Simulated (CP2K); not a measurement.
# YS under changes of volume

One of the cells (20.653 Å³/atom); the others are scaled copies at fixed shape and fractional positions:

```xyz
2
Lattice="3.8801 0.0000 0.0000 1.9401 3.3603 0.0000 1.9401 1.1201 3.1681" Properties=species:S:1:pos:R:3 pbc="T T T"
Y     3.8801    2.2402    1.5840
S     0.0000    0.0000    0.0000
```

- Program: CP2K 2026.2
- Functional: LDA
- Potentials or basis: GTH_POTENTIALS Y GTH-PADE-q11, S GTH-PADE-q6; TZVP-MOLOPT-PBE-GTH basis
- Density cutoff: 6123 eV
- k mesh: 8 × 8 × 8
- Occupations: fermi-dirac, width 0.0259 eV
- Spin: no spin polarisation

```tsv
volume (Å³/atom)	energy over the lowest point (meV/atom)	pressure (GPa)
19.414	2.74	2.3
19.827	0.00	-0.1
20.240	?	?
20.653	11.86	-4.3
21.066	25.26	-6.1
21.479	42.93	-7.6
21.892	64.43	-9.0
```

Task: What does the run at 20.240 Å³/atom give?

Result: Energy over the lowest point 3.25 meV/atom; pressure -2.3 GPa.

Worked out: A Birch-Murnaghan fit of order 3 (a polynomial in V^(-2/3)) to the other rows has its minimum at 19.80 Å³/atom with B0 = V·E''(V) = 112 GPa and B' = 4.4. It gives 3.25 meV/atom at 20.240 Å³/atom, against the run's 3.25, and -dE/dV = -2.3 GPa, against -2.3.

Energies are extrapolated to zero smearing.

Caveats: the basis of atomic orbitals isn't converged, which shifts pressures, moduli and gaps.

Timing: 7 timed runs behind this (LDA single point; inputs of 2 atoms) needed 58 to 81 s of wall time each (median 68 s), on one thread of Arm Neoverse V1. Launch command: `OMP_NUM_THREADS=1 cp2k.psmp -i ys_eos.inp -o ys_eos.out`. The hosts were shared, so the times are rough.
